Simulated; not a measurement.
Runs of the program on EuNi2As2. The structure is tetragonal, space group I4/mmm (No. 139). Conventional cell: a = 4.087 Å, b = 4.087 Å, c = 10.127 Å, α = 90.00°, β = 90.00°, γ = 90.00°. Around Eu (site symmetry 4/mmm) lie 8 As at 3.20 Å and 8 Ni at 3.25 Å. As (site symmetry 4mm) is surrounded by 4 Ni at 2.35 Å. Around Ni (site symmetry -4m2) lie 4 As at 2.35 Å. The cell is a database's computed one.

```tsv
level	pressure (GPa)	moment (μB)	relaxed volume (Å³/atom)
RPBE+D4	0.0	6.78	16.49
BLYP+D4	0.0	6.81	17.26
RPBE+D3(BJ)	0.0	(c)	(a)
revPBE+D3(BJ)	0.0	(b)	16.02
```

Alike in all rows: task relaxation of cell and atoms; potentials or basis built-in PAW; spin collinear, ferromagnetic start; cell relaxed; k mesh 9 × 9 × 9; cutoff (eV) 420; smearing fermi-dirac 0.05 eV.

Estimate the missing entries.

(a) 13.63; (b) 6.75; (c) 6.63.

Caveats: the plane-wave basis is chosen anew once the cell has moved, so the energies of steps on either side of that aren't comparable; without U or exact exchange the f levels are misplaced, which can close gaps and shift moments and volumes; the PAW data sets come from PBE, with cores solved anew for the run's functional, which leaves a small shift of forces and pressure; pairwise dispersion overbinds metals, which lowers pressure and volume (some runs); the electronic state changed during the relaxation (some runs); the volume moved by over 15 % (some runs).

Runs at the PBE level aren't shown here.

Wall time of the runs with 5 atoms in the input: BLYP+D4 cell relaxation, 45 s; revPBE+D3(BJ) cell relaxation, 93 s; RPBE+D4 cell relaxation, 1.8 min; RPBE+D3(BJ) cell relaxation, 2 min. They ran on 2 threads of AMD EPYC 9R45 (Zen 5) or Intel Xeon Platinum 8375C (Ice Lake). This isn't a like-for-like benchmark. The hosts were shared, and the program was a development build.
